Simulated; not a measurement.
# Ba3V2O8: field gradients at two levels of theory

Cell: a computed structure from the Materials Project (it need not be an observed phase) whose atoms were relaxed with PBE, the cell held.

Space group R-3m:H (No. 166); a = 5.8121, c = 21.4869 Å, γ = 120.00°.

| site | Wyckoff | site symmetry | x | y | z |
| --- | --- | --- | --- | --- | --- |
| Ba1 | 6c | 3m | 0.0000 | 0.0000 | 0.2057 |
| Ba3 | 3a | -3m | 0.0000 | 0.0000 | 0.0000 |
| V | 6c | 3m | 0.0000 | 0.0000 | 0.5931 |
| O6 | 6c | 3m | 0.0000 | 0.0000 | 0.6726 |
| O8 | 18h | .m | 0.6771 | 0.8386 | 0.5660 |

One atom of each set is listed; the run and its k-mesh use a cell of 13 atoms with edges of 7.91, 7.91, 7.91 Å.

First run. Computed with an electronic-structure code: DFT, PBE, plane waves and PAW, scalar-relativistic, 420 eV cutoff, Γ-centred 4×4×4 k-points, Fermi–Dirac smearing 0.02 eV.

```json
{"site": "Ba1", "V_zz (10²¹ V/m²)": "-9.48", "η": "0.00"}
{"site": "Ba3", "V_zz (10²¹ V/m²)": "-19.47", "η": "0.00"}
{"site": "V", "V_zz (10²¹ V/m²)": "-0.89", "η": "0.00"}
{"site": "O6", "V_zz (10²¹ V/m²)": "0.66", "η": "0.00"}
{"site": "O8", "V_zz (10²¹ V/m²)": "-1.78", "η": "0.16"}
```

Second run. The same atoms and settings, except that the functional is r2SCAN and the cutoff is 500 eV.

Task: Given the first result, estimate the second.

Result: 

```
site   V_zz     η  change of V_zz
 Ba1  -9.75  0.00           -0.27
 Ba3  -20.2  0.00           -0.76
   V  -0.88  0.00           +0.01
  O6   0.82  0.00           +0.16
  O8  -1.89  0.38           -0.11
```

The largest change of V_zz is on Ba3, from -19.47 to -20.2. In per cent, |V_zz| changes by +3 to +4 on Ba, 0 on V, +7 to +23 on O (all sites that start above 0.5). Where |V_zz| stays above 0.1, η moves most on O8, from 0.16 to 0.38.

Without spin–orbit coupling (the program notes it for Ba) the gradients can shift by some per cent, and by up to a factor of two, as the program warns.
For the second run: The largest force is 0.4 eV/Å, so the atoms aren't at the calculated equilibrium and relaxing them would move these values.

Time and hardware: two timed runs behind this (inputs of 13 atoms) needed 49 s of wall time each, on one thread of Arm Neoverse V1. Launch command: `dft run input.yaml --threads 1 --pin off --max-ram 2560MiB --backend cpu --events-out ev --progress --plain --runs-dir out`. The hosts were shared, and the program was a development build.
